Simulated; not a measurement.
# YNi$_{2}$P$_{2}$: constraining the magnetisation

System: YNi$_{2}$P$_{2}$, a measured crystal structure (space group I4/mmm); the cell holds 5 atoms. Sizeable forces remain on the atoms, so the positions aren't those of the computed minimum. Source: COD entry 1538586; it may be a high-temperature, high-pressure or metastable form.

```
P Ni Y
1.0
    -1.92950    1.92950    4.66600
     1.92950   -1.92950    4.66600
     1.92950    1.92950   -4.66600
P Ni Y
2 2 1
Direct
  0.37500 0.37500 0.00000
  0.62500 0.62500 0.00000
  0.75000 0.25000 0.50000
  0.25000 0.75000 0.50000
  0.00000 0.00000 0.00000
```

Numbers behind element symbols give the atom's place in this list.

Computed with a development build ahead of 0.2.0, DFT, PBE+U, PAW, plane waves, scalar-relativistic.

```
Hubbard term (Dudarev form) : U − J = 6.2 eV on Ni d, on Löwdin-orthonormalised all-electron atomic orbitals
Plane-wave cutoff           : 420 eV
k-point mesh                : 6×6×8 (Γ-centred)
Occupations                 : Fermi–Dirac smearing, 0.05 eV
Valence electrons           : 57
```

Site moments are integrals over atomic spheres and don't add up to the total.

A static U favours moments and orbital order; the result depends on U and need not be the measured state.

For a metal this mesh leaves errors of several meV/atom. The mesh has less symmetry than the lattice, which lowers the symmetry of the run.

The total moment of the cell is held fixed (separate Fermi levels for the two spins), shared at the start among the Ni atoms with one sign; no search for lower states follows. F is the free energy per cell, and F(lowest) that of the lowest run, the runs with a free moment included. Each row is one local solution, which need not be the lowest state at that M. The run at M = 0 starts without moments and gives the spin-unpolarised solution; a state with cancelling moments wasn't tried, and may lie lower.

The run at M = 1.20 μB took 19 s on 2 threads of Arm Neoverse V1, with other jobs on the host, peak memory 0.77 GiB.

```tsv
fixed M (μB/cell)	F − F(lowest) (meV/cell)	moments of Ni3 Ni4 (μB)
0.00	0	0.00 0.00
0.30	?	?
0.60	112	0.15 0.15
0.90	266	0.22 0.22
1.20	463	0.29 0.29
1.50	?	?
1.80	943	0.44 0.44
2.10	1217	0.54 0.54
2.40	1357	0.79 0.79
```

The run at M = 2.10 μB reads as a possible saddle point, so a lower state may exist there.

Problem. Fill in the row for M = 0.30 μB.

Solution. 27 meV; moments Ni3 0.08, Ni4 0.08 μB.

Problem. Fill in the row for M = 1.50 μB.

Solution. 688 meV; moments Ni3 0.36, Ni4 0.36 μB.

With the constraint released: “parallel moments scaled by 0.1, free total moment [Ni3 0.20, Ni4 0.20 μB]” ends at 0.00 μB, 0 meV; “parallel moments, free total moment [Ni3 2.00, Ni4 2.00 μB]” ends at 0.00 μB, 0 meV.
